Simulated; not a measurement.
**K₂SO₄ — field gradients at the nuclei**

The cell is a computed structure from the Materials Project (it need not be an observed phase).

```yaml
crystal:
  lattice:
    - [3.01519, -4.98228, 0.00000]
    - [3.01519, 4.98228, 0.00000]
    - [-0.02633, 0.00000, 8.02969]
  atoms:
    - { symbol: K, position: [0.69195, 0.30805, 0.75000] }
    - { symbol: K, position: [0.30805, 0.69195, 0.25000] }
    - { symbol: K, position: [0.00000, 0.00000, 0.50000] }
    - { symbol: K, position: [0.00000, 0.00000, 0.00000] }
    - { symbol: S, position: [0.35072, 0.64928, 0.75000] }
    - { symbol: S, position: [0.64928, 0.35072, 0.25000] }
    - { symbol: O, position: [0.25145, 0.72259, 0.90098] }
    - { symbol: O, position: [0.74855, 0.27741, 0.09902] }
    - { symbol: O, position: [0.72259, 0.25145, 0.40098] }
    - { symbol: O, position: [0.27741, 0.74855, 0.59902] }
    - { symbol: O, position: [0.23727, 0.35902, 0.74100] }
    - { symbol: O, position: [0.76273, 0.64097, 0.25900] }
    - { symbol: O, position: [0.35902, 0.23727, 0.24100] }
    - { symbol: O, position: [0.64097, 0.76273, 0.75900] }
```

Atom numbers follow the list; atoms alike are taken as one site, whose name carries the number of the first.

The numbers come from a DFT calculation (r2SCAN, plane waves and PAW, scalar-relativistic, 500 eV cutoff, Γ-centred 5×5×3 k-points, Fermi–Dirac smearing 0.02 eV).

V_zz is the principal component of the electric field gradient with the largest magnitude, η = (V_xx − V_yy)/V_zz and C_Q = eQV_zz/h. Directions are in the Cartesian axes of the cell vectors above, for the atom listed; none is given where the gradient is under 0.02 or η is above 0.95.

| site | first atom | first shell | V_zz (10²¹ V/m²) | η | direction of V_zz (x, y, z) |
| --- | --- | --- | --- | --- | --- |
| K1 | 1 | 10 O at 2.80–3.40 Å; also 3 S at 3.40–3.41 Å, 2 K at 3.67 Å | 1.25 | 0.25 | 0.98 0.00 -0.19 |
| K3 | 3 | 6 O at 2.71–2.82 Å | -0.80 | 0.84 | 0.67 0.00 0.74 |
| S | 5 | 4 O at 1.49–1.50 Å | 0.56 | 0.96 | – |
| O7 | 7 | 1 S at 1.49 Å; also 3 K at 2.75–3.25 Å | 13.71 | 0.04 | -0.06 0.59 0.81 |
| O11 | 11 | 1 S at 1.50 Å; also 4 K at 2.71–3.05 Å | 13.97 | 0.06 | 0.81 0.58 0.04 |

At O7 and O11 V_zz points along its bond to S (within 1°) in each case.

The largest force is 0.5 eV/Å, so the atoms aren't at the calculated equilibrium and relaxing them would move these values. Where η is near 1 the sign of V_zz means little.

Time and hardware: the run behind this (14 atoms in its input) needed 58 s of wall time on one thread of Arm Neoverse V2. The command was `dft run input.yaml --threads 1 --pin off --max-ram 2560MiB --backend cpu --events-out ev --progress --plain --runs-dir out`. The host was shared with other jobs. The program was a development build.
